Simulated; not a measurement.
Calculated quadrupolar parameters for AlH3O3

The cell is an entry of the Crystallography Open Database (COD; perhaps a calculated or model structure), ions relaxed with PBE at fixed cell.

Space group P2_12_12_1 (No. 19); a = 5.0635, b = 5.1397, c = 7.2556 Å.

```csv
site,Wyckoff,site symmetry,x,y,z
Al,4a,1,0.7518,0.4997,0.0004
H5,4a,1,0.4649,0.7975,0.2533
H9,4a,1,0.2860,0.5417,0.5203
H13,4a,1,0.9196,0.8310,0.2014
O17,4a,1,0.3674,0.9631,0.2501
O21,4a,1,0.9154,0.8217,0.4409
O25,4a,1,0.9264,0.8193,0.0641
```

One atom of each set is listed.

Method: Kohn–Sham DFT, PBE, plane waves and PAW, scalar-relativistic, 420 eV cutoff, Γ-centred 5×5×4 k-points, Fermi–Dirac smearing 0.02 eV.

C_Q = eQV_zz/h, which is 24.18 MHz for Q = 1 b and V_zz = 10²¹ V/m²; η = (V_xx − V_yy)/V_zz.

27Al: I = 5/2, Q = 146.6 mb; ²H: I = 1, Q = 2.858 mb; 17O: I = 5/2, Q = -25.58 mb. Nuclear quadrupole moments: year-2017 set (Pyykkö).

**Question.** Give the quadrupolar parameters of the distinct sites.

**Answer.** 

```csv
site,atoms,first shell,V_zz (10²¹ V/m²),η,C_Q (MHz)
Al,4,6 O at 1.91–1.96 Å,0.65,0.56,2.29
H5,4,1 O at 0.98 Å; also 2 O at 1.92–2.31 Å,3.51,0.09,0.242
H9,4,1 O at 1.00 Å; also 1 O at 1.68 Å,2.82,0.09,0.195
H13,4,1 O at 1.00 Å; also 1 O at 1.74 Å,2.91,0.09,0.201
O17,4,"1 H at 0.98 Å, 2 Al at 1.92 Å; also 1 H at 1.92 Å",10.28,0.85,-6.36
O21,4,"1 H at 1.00 Å, 2 Al at 1.91–1.96 Å; also 1 H at 1.74 Å",8.06,0.84,-4.98
O25,4,"1 H at 1.00 Å, 2 Al at 1.92–1.95 Å; also 1 H at 1.68 Å",8.77,0.85,-5.43
```

At H5, H9 and H13 V_zz points along its bond to O (within 2°) in each case.

The relaxation (6 steps) took 2.7 min of wall time (2.7 min of CPU time) and 0.61 GiB at its peak, on 1 thread of Arm Neoverse V2 (aarch64; 8 cores open to the job, memory cap 3.0 GiB, no GPU), a shared host with a load of 0.8 a core.
